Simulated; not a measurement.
# AlCu: rigid cleavage

Aim: for AlCu, open the crystal across a (0 0 1) plane.

Method: DFT PBEsol, scalar-relativistic, plane waves, PAW.

4 further runs of the same task are left out: 4 set aside as unsound or not needed.

### Step 1. The starting structure

Symmetry: C2/m, No. 12, monoclinic system. The conventional cell has a = 11.944 Å, b = 4.059 Å, c = 6.832 Å, α = 90.00°, β = 124.76°, γ = 90.00°. Al (site symmetry 2/m) has 6 Cu at 2.38 to 2.55 Å in its first shell of neighbours. Al (site symmetry m) has 6 Cu at 2.43 to 2.64 Å in its first shell of neighbours. Al (site symmetry m) is surrounded by 8 Cu at 2.49 to 2.76 Å. Cu (site symmetry 2/m) has 6 Al at 2.49 to 2.58 Å and 4 Cu at 2.54 Å in its first shell of neighbours. Cu (site symmetry m) has 7 Al at 2.38 to 2.76 Å and 4 Cu at 2.54 to 2.61 Å in its first shell of neighbours. Cu (site symmetry m) is surrounded by 7 Al at 2.49 to 2.65 Å and 4 Cu at 2.54 to 2.61 Å.

As a file:

```
CELL_PARAMETERS angstrom
0.00000 4.05868 0.00000
-5.97201 2.02934 -0.01331
-1.84440 2.02934 11.22134
ATOMIC_POSITIONS crystal
Al 0.75000 0.75000 0.75000
Al 0.25000 0.25000 0.25000
Al 0.22982 0.61493 0.92542
Al 0.72982 0.11493 0.42542
Al 0.27018 0.88507 0.57458
Al 0.77018 0.38507 0.07458
Al 0.49709 0.12516 0.88065
Al 0.99709 0.62516 0.38065
Al 0.00291 0.37484 0.61935
Al 0.50291 0.87484 0.11935
Cu 0.00000 0.00000 0.00000
Cu 0.50000 0.50000 0.50000
Cu 0.61961 0.12226 0.63851
Cu 0.11961 0.62226 0.13851
Cu 0.88039 0.37774 0.86149
Cu 0.38039 0.87774 0.36149
Cu 0.38630 0.50418 0.72321
Cu 0.88630 0.00418 0.22321
Cu 0.11370 0.99582 0.77679
Cu 0.61370 0.49582 0.27679
```

It is built from the cell relaxed beforehand with the same method (13.60 Å³/atom).

### Step 2. The undisturbed cell

File input.yaml:

```yaml
crystal:
  lattice:
    - [0.0, 4.0586795658, 0.0]
    - [-5.9720137246, 2.0293397829, -0.0133134951]
    - [-1.8444014475, 2.0293397829, 11.2213413485]
  atoms:
    - { symbol: Al, position: [0.75, 0.75, 0.75] }
    - { symbol: Al, position: [0.25, 0.25, 0.25] }
    - { symbol: Al, position: [0.2298236314, 0.6149283746, 0.9254243627] }
    - { symbol: Al, position: [0.7298236314, 0.1149283746, 0.4254243627] }
    - { symbol: Al, position: [0.2701763686, 0.8850716254, 0.5745756373] }
    - { symbol: Al, position: [0.7701763686, 0.3850716254, 0.0745756373] }
    - { symbol: Al, position: [0.4970930939, 0.1251611639, 0.8806526483] }
    - { symbol: Al, position: [0.9970930939, 0.6251611639, 0.3806526483] }
    - { symbol: Al, position: [0.0029069061, 0.3748388361, 0.6193473517] }
    - { symbol: Al, position: [0.5029069061, 0.8748388361, 0.1193473517] }
    - { symbol: Cu, position: [0.0, 0.0, 0.0] }
    - { symbol: Cu, position: [0.5, 0.5, 0.5] }
    - { symbol: Cu, position: [0.6196116333, 0.1222642823, 0.6385124511] }
    - { symbol: Cu, position: [0.1196116333, 0.6222642823, 0.1385124511] }
    - { symbol: Cu, position: [0.8803883667, 0.3777357177, 0.8614875489] }
    - { symbol: Cu, position: [0.3803883667, 0.8777357177, 0.3614875489] }
    - { symbol: Cu, position: [0.3863024754, 0.5041812171, 0.7232138321] }
    - { symbol: Cu, position: [0.8863024754, 0.0041812171, 0.2232138321] }
    - { symbol: Cu, position: [0.1136975246, 0.9958187829, 0.7767861679] }
    - { symbol: Cu, position: [0.6136975246, 0.4958187829, 0.2767861679] }
basis:
  ecutwfc: 420
kpoints:
  mp_grid: { grid: [10, 7, 4] }
hamiltonian:
  xc: pbesol
scf:
  occupations: { method: gaussian, width: 0.15 }
output:
  forces: true
  stress: true
  eigenvalues: true
```

The run is started by

```console
dft run input.yaml --threads 2 --pin off --max-ram 5120MiB --backend cpu --events-out ev --progress --plain --runs-dir out
```

Output, shortened:

```text
Warning: crystal.symmetry: narrowed to the stabiliser of the k-point mesh — unitary ops 8 → 4; excluded 4 operations that carry a point of the 10×7×4 mesh (shift [0, 0, 0]) off the mesh (the run samples exactly the mesh kpoints.mp_grid names, as under crystal.symmetry.detect: false, and [...]
Warning: RAYON_NUM_THREADS=2 ignored (pool sized by the plan → 2); use --threads N
[...]
Pseudopotentials: kind: paw
Pseudopotential: Al, paw, valence charge 3, recommended cutoff 420 eV (normal), Al.paw
Pseudopotential: Cu, paw, valence charge 19, recommended cutoff 420 eV (normal), Cu.paw
Functional definition: PBEsol
[...]
Crystal: 20 atoms, lattice volume = 272.088 Å³
Basis set: ecut = 420 eV, 5337 PW (Γ), exchange–correlation on 60×90×160 points (8 copies of the dense FFT grid, shifted against one another)
Bands: 132, of which v1, the nominal top of the filled ones, is band 110 counted from 1 (109 counted from 0)
Symmetry: 4 space group operations
k-points: 142 of 280
[...]
SCF iter   1: F=—  HF=-71137.904013 eV  |F-HF|=—  |Δ(HF+E_count)|=         —  Δρ=1.08e-2  dr2=1.74e-1  ethr=1.77e-3  ⟨swp⟩=6.7  Hψ=75082  notcnv=0  defer=196
[...]
SCF iter   9: F=-71137.863141 eV  HF=-71137.863141 eV  |F-HF|=3.43e-8  |Δ(HF+E_count)|=   6.79e-8  Δρ=3.32e-6  dr2=2.77e-8  ethr=4.55e-11  ⟨swp⟩=9.8  Hψ=84781  notcnv=0
[...]
SCF converged after 9 iterations
Free energy (F): -71137.863141 eV
[...]
E sigma→0 (E₀):  -71137.837907 eV
Entropy (-TS):   -0.050468 eV (-2.523 meV/atom)
Fermi energy:    12.379024 eV
[...]
--- Forces (eV/Å), atoms counted from 1 ---
  atom   1  Al     0.00000000     0.00000000     0.00000000
  atom   2  Al     0.00000000     0.00000000     0.00000000
  atom   3  Al     0.00321777     0.00661395    -0.00312330
  atom   4  Al     0.00321777     0.00661395    -0.00312330
  atom   5  Al    -0.00321777    -0.00661395     0.00312330
  atom   6  Al    -0.00321777    -0.00661395     0.00312330
  atom   7  Al     0.00162134    -0.00012158    -0.00233504
  atom   8  Al     0.00162134    -0.00012158    -0.00233504
[...]
--- Stress (GPa, compression-positive) ---
        0.094819       0.072434      -0.056241
        0.072434       0.059665      -0.051867
       -0.056241      -0.051867      -0.132853
  P = ⅓ Tr σ = 0.0072 GPa (0.072 kbar)
--- Band table (eV; the first three rows and the last of 142) ---
[...]
```

Run time: 2.1 min. Hardware: 2 threads of AMD EPYC 7B13 (Zen 3), shared host; peak memory 3.1 GiB.

The cell is repeated 2 times, 20 atoms in all. Reference values: F = -71137.8631 eV; pressure 0.01 GPa; largest force 0.008 eV/Å; gap on the mesh none (metal).

### Step 3. Setting up rigid cleavage

The cut lies on the cell's a–b face, a (0 0 1) plane of area 24.24 Å², between layers 0.84 Å apart (Al below, Cu above); the cell is 11.2 Å thick. Vector c is lengthened by d along the normal with the atoms' Cartesian places fixed: one unrelaxed cut per cell.

### Step 4. Point d = 1.00 Å

File input.yaml:

```yaml
crystal:
  lattice:
    - [0.0, 4.0586795658, 0.0]
    - [-5.9720137246, 2.0293397829, -0.0133134951]
    - [-1.8466307562, 2.0293397829, 12.2213388636]
  atoms:
    - { symbol: Al, position: [0.7581704288, 0.7571593474, 0.2637997949] }
    - { symbol: Al, position: [0.272389762, 0.2696190541, 0.7229014219] }
    - { symbol: Al, position: [0.2429828951, 0.6264591942, 0.4248750155] }
    - { symbol: Al, position: [0.7572022283, 0.1389189009, 0.8839766426] }
    - { symbol: Al, position: [0.2733579626, 0.8878595006, 0.1027245742] }
    - { symbol: Al, position: [0.7875772957, 0.4003192073, 0.5618262012] }
    - { symbol: Al, position: [0.5089791098, 0.1355762987, 0.3837654817] }
    - { symbol: Al, position: [1.023198443, 0.6480360053, 0.8428671087] }
    - { symbol: Al, position: [0.0073617479, 0.3787423962, 0.1438341081] }
    - { symbol: Al, position: [0.521581081, 0.8912021028, 0.6029357351] }
    - { symbol: Cu, position: [0.0152800954, 0.0133892008, 0.4933506084] }
    - { symbol: Cu, position: [0.5010607623, 0.5009294941, 0.0342489814] }
    - { symbol: Cu, position: [0.6246115049, 0.1266454254, 0.1614315647] }
    - { symbol: Cu, position: [0.1388308381, 0.6391051321, 0.6205331917] }
    - { symbol: Cu, position: [0.8917293527, 0.3876732694, 0.3661680251] }
    - { symbol: Cu, position: [0.4059486859, 0.9001329761, 0.8252696521] }
    - { symbol: Cu, position: [0.3937111413, 0.510673069, 0.2392046484] }
    - { symbol: Cu, position: [0.9079304745, 0.0231327756, 0.6983062754] }
    - { symbol: Cu, position: [0.1226297163, 1.0036456259, 0.2883949414] }
    - { symbol: Cu, position: [0.6368490495, 0.5161053326, 0.7474965684] }
basis:
  ecutwfc: 420
kpoints:
  mp_grid: { grid: [10, 7, 4] }
hamiltonian:
  xc: pbesol
scf:
  occupations: { method: gaussian, width: 0.15 }
output:
  forces: true
  stress: true
  eigenvalues: true
```

The run is started by

```console
dft run input.yaml --threads 2 --pin off --max-ram 5120MiB --backend cpu --events-out ev --progress --plain --runs-dir out
```

Output, shortened:

```text
Warning: crystal.symmetry: narrowed to the stabiliser of the k-point mesh — unitary ops 2 → 1; excluded 1 operation that carries a point of the 10×7×4 mesh (shift [0, 0, 0]) off the mesh (the run samples exactly the mesh kpoints.mp_grid names, as under crystal.symmetry.detect: false, and [...]
Warning: RAYON_NUM_THREADS=2 ignored (pool sized by the plan → 2); use --threads N
[...]
[... 4 set-up lines as earlier in the session ...]
[...]
Crystal: 20 atoms, lattice volume = 296.327 Å³
Basis set: ecut = 420 eV, 5825 PW (Γ), exchange–correlation on 60×90×180 points (8 copies of the dense FFT grid, shifted against one another)
Bands: 132, of which v1, the nominal top of the filled ones, is band 110 counted from 1 (109 counted from 0)
Symmetry: 1 space group operations
k-points: 142 of 280 (time reversal used)
[...]
SCF iter   1: F=—  HF=-71135.071552 eV  |F-HF|=—  |Δ(HF+E_count)|=         —  Δρ=1.10e-2  dr2=2.18e-1  ethr=1.77e-3  ⟨swp⟩=6.7  Hψ=75382  notcnv=0  defer=167
[...]
SCF iter  11: F=-71135.026229 eV  HF=-71135.026229 eV  |F-HF|=3.30e-8  |Δ(HF+E_count)|=   7.99e-9  Δρ=2.73e-6  dr2=3.74e-8  ethr=4.55e-11  ⟨swp⟩=9.3  Hψ=70985  notcnv=0
[...]
SCF converged after 11 iterations
Free energy (F): -71135.026229 eV
[...]
E sigma→0 (E₀):  -71134.997494 eV
Entropy (-TS):   -0.057469 eV (-2.873 meV/atom)
Fermi energy:    11.037406 eV
[...]
--- Forces (eV/Å), atoms counted from 1 ---
  atom   1  Al    -0.01391355     0.00204025    -0.19003571
  atom   2  Al    -0.09116236    -0.00179237     0.32691405
  atom   3  Al    -0.02911859    -0.00559530    -0.08158020
  atom   4  Al    -0.20778363    -0.00364607     0.98542325
  atom   5  Al    -0.02472202     0.00291462    -0.88593071
  atom   6  Al     0.02883849     0.00583730     0.01659099
  atom   7  Al    -0.01165078     0.00127481    -0.04236998
  atom   8  Al     0.23573069     0.00206055     0.78821095
[...]
--- Stress (GPa, compression-positive) ---
       -1.781412      -0.003562       0.017286
       -0.003562      -2.264054       0.019636
        0.017286       0.019636      -5.393256
  P = ⅓ Tr σ = -3.1462 GPa (-31.462 kbar)
--- Band table (eV; the first three rows and the last of 142) ---
[...]
```

Wall time 5.2 min (2 threads of AMD EPYC 7B13 (Zen 3), shared host); peak memory 3.4 GiB.

### Step 5. At d = 3.00 Å

File input.yaml:

```yaml
crystal:
  lattice:
    - [0.0, 4.0586795658, 0.0]
    - [-5.9720137246, 2.0293397829, -0.0133134951]
    - [-1.8510893735, 2.0293397829, 14.2213338938]
  atoms:
    - { symbol: Al, position: [0.771065163, 0.7684583727, 0.2267113014] }
    - { symbol: Al, position: [0.307725732, 0.3005822374, 0.6212662986] }
    - { symbol: Al, position: [0.2637511082, 0.6446573643, 0.3651404193] }
    - { symbol: Al, position: [0.8004116772, 0.176781229, 0.7596954165] }
    - { symbol: Al, position: [0.2783792177, 0.8922593811, 0.0882821835] }
    - { symbol: Al, position: [0.8150397867, 0.4243832458, 0.4828371808] }
    - { symbol: Al, position: [0.5277378577, 0.1520136726, 0.329810612] }
    - { symbol: Al, position: [1.0643984267, 0.6841375373, 0.7243656092] }
    - { symbol: Al, position: [0.0143924682, 0.3849030728, 0.1236119908] }
    - { symbol: Al, position: [0.5510530372, 0.9170269375, 0.5181669881] }
    - { symbol: Cu, position: [0.0393954475, 0.034520305, 0.4239888] }
    - { symbol: Cu, position: [0.5027348784, 0.5023964403, 0.0294338028] }
    - { symbol: Cu, position: [0.6325024023, 0.1335598331, 0.1387353623] }
    - { symbol: Cu, position: [0.1691629713, 0.6656836978, 0.5332903596] }
    - { symbol: Cu, position: [0.9096279236, 0.4033569123, 0.3146872405] }
    - { symbol: Cu, position: [0.4462884926, 0.935480777, 0.7092422377] }
    - { symbol: Cu, position: [0.405403646, 0.5209186393, 0.2055740686] }
    - { symbol: Cu, position: [0.9420642151, 0.053042504, 0.6001290658] }
    - { symbol: Cu, position: [0.1367266799, 1.015998106, 0.2478485342] }
    - { symbol: Cu, position: [0.6733872489, 0.5481219708, 0.6424035315] }
basis:
  ecutwfc: 420
kpoints:
  mp_grid: { grid: [10, 7, 4] }
hamiltonian:
  xc: pbesol
scf:
  occupations: { method: gaussian, width: 0.15 }
output:
  forces: true
  stress: true
  eigenvalues: true
```

The run is started by

```console
dft run input.yaml --threads 2 --pin off --max-ram 5120MiB --backend cpu --events-out ev --progress --plain --runs-dir out
```

Output:

```text
Warning: crystal.symmetry: narrowed to the stabiliser of the k-point mesh — unitary ops 2 → 1; excluded 1 operation that carries a point of the 10×7×4 mesh (shift [0, 0, 0]) off the mesh (the run samples exactly the mesh kpoints.mp_grid names, as under crystal.symmetry.detect: false, and its converged state has the mesh's symmetry, not the crystal's; ε∞, the Born charges and the force constants of a linear response (`dielectric:` by the response, `phonons.method: dfpt`) are averaged over those of the crystal's operations that the state keeps within a tolerance, where `mesh_tensors`, `unaveraged_element` or `gamma_mean_max_change_ev_ang2` stands beside them; a row that `dielectric.field_direction` solves alone is averaged likewise, with nothing beside; a Γ-centred mesh of equal divisions is mapped onto itself by every operation and keeps the whole group, as does a half-shifted one under kpoints.further_shifts: images)
Warning: RAYON_NUM_THREADS=2 ignored (pool sized by the plan → 2); use --threads N
Engine: dft, x86_64-unknown-linux-gnu
[... 4 set-up lines as earlier in the session ...]
  exchange = pbesol_x
  correlation = pbesol_c
Crystal: 20 atoms, lattice volume = 344.804 Å³
Basis set: ecut = 420 eV, 6741 PW (Γ), exchange–correlation on 60×90×200 points (8 copies of the dense FFT grid, shifted against one another)
Bands: 132, of which v1, the nominal top of the filled ones, is band 110 counted from 1 (109 counted from 0)
[... 1 set-up line as earlier in the session ...]
k-points: 142 of 280 (time reversal used)
Non-local potential: Al, projectors of the file, l = 0: 2, l = 1: 2, l = 2: 1
Non-local potential: Cu, projectors of the file, l = 0: 3, l = 1: 2, l = 2: 3, l = 3: 1
PAW form: soft (Blöchl's): semilocal exchange-correlation on the pseudo side does not see the compensation charge
PAW frozen core: Al, regenerated for the run's functional, and the local potential with it (the file was generated under x = pbe(κ = 0.804, μ = 0.2195149727645171), c = pbe(β = 0.06672455060314922))
PAW frozen core: Cu, regenerated for the run's functional, and the local potential with it (the file was generated under x = pbe(κ = 0.804, μ = 0.2195149727645171), c = pbe(β = 0.06672455060314922))
PAW one-centre angular grid: Al, 110 points (default); XC on 64 Gauss nodes
PAW one-centre angular grid: Cu, 590 points (default); XC on 64 Gauss nodes
Initial density: superposition of atomic densities (neutral atoms: chi_scale 0, normalization atom), corrected by the library's trained network
Initial wavefunctions: pseudopotential atomic-orbital guess
Functional: x = pbesol(κ = 0.804, μ = 0.12345679012345678), c = pbesol(β = 0.046)
SCF iter   1: F=—  HF=-71132.487152 eV  |F-HF|=—  |Δ(HF+E_count)|=         —  Δρ=1.05e-2  dr2=1.30e0  ethr=1.77e-3  ⟨swp⟩=8.5  Hψ=80323  notcnv=0  defer=113
preconditioner: auto → LDOS  [metal: Δε(μ)=0.002 eV  Ē_g=6.971 eV  σ=0.150 eV  W_gap=0.01  n_scr=98 (ndim 8)  ℏωp=23.7 eV  f_vac=0.138  D(μ)=7.30/eV (n_scr^D=44)  β→1.0]
SCF iter   2: F=—  HF=-71132.638976 eV  |F-HF|=—  |Δ(HF+E_count)|=   1.52e-1  Δρ=2.27e-2  dr2=1.01e0  ethr=5.91e-4  ⟨swp⟩=2.0  Hψ=31665  notcnv=0  defer=1861
SCF iter   3: F=—  HF=-71132.443303 eV  |F-HF|=—  |Δ(HF+E_count)|=   1.96e-1  Δρ=9.71e-3  dr2=1.96e-1  ethr=4.61e-4  ⟨swp⟩=2.0  Hψ=25762  notcnv=0  defer=1861
SCF iter   4: F=—  HF=-71132.401124 eV  |F-HF|=—  |Δ(HF+E_count)|=   4.22e-2  Δρ=2.09e-3  dr2=1.01e-2  ethr=8.93e-5  ⟨swp⟩=2.1  Hψ=26351  notcnv=0  defer=1497
SCF iter   5: F=—  HF=-71132.399486 eV  |F-HF|=—  |Δ(HF+E_count)|=   1.64e-3  Δρ=6.48e-4  dr2=1.21e-3  ethr=4.57e-6  ⟨swp⟩=2.0  Hψ=35234  notcnv=0  defer=140
SCF iter   6: F=—  HF=-71132.399405 eV  |F-HF|=—  |Δ(HF+E_count)|=   8.12e-5  Δρ=2.77e-4  dr2=2.78e-4  ethr=5.51e-7  ⟨swp⟩=2.0  Hψ=30229  notcnv=0  defer=140
SCF iter   7: F=—  HF=-71132.399402 eV  |F-HF|=—  |Δ(HF+E_count)|=   3.17e-6  Δρ=1.89e-4  dr2=1.02e-4  ethr=1.26e-7  ⟨swp⟩=2.0  Hψ=25763  notcnv=0  defer=140
SCF iter   8: F=—  HF=-71132.399403 eV  |F-HF|=—  |Δ(HF+E_count)|=   8.21e-7  Δρ=5.40e-5  dr2=1.14e-5  ethr=4.65e-8  ⟨swp⟩=2.0  Hψ=25630  notcnv=0  defer=140
SCF iter   9: F=—  HF=-71132.399562 eV  |F-HF|=—  |Δ(HF+E_count)|=   1.60e-4  Δρ=6.35e-5  dr2=9.40e-6  ethr=5.18e-9  ⟨swp⟩=2.0  Hψ=31619  notcnv=0  defer=140
```

Wall time 4.5 min (2 threads of AMD EPYC 7B13 (Zen 3), shared host).

It was stopped at the time limit.

### Step 6. All points together

| point | energy above the reference (meV/cell) | pressure (GPa) | largest force (eV/Å) |
| --- | --- | --- | --- |
| d = 1.00 Å | 2836.9 | -3.1 | 1.01 |

### Step 7. Outcome

| quantity | value |
| --- | --- |
| points finished | 1 |
| costliest of them | 2836.9 meV/cell at d = 1.00 Å |

What this shows: These few points are not enough to trace the curve.
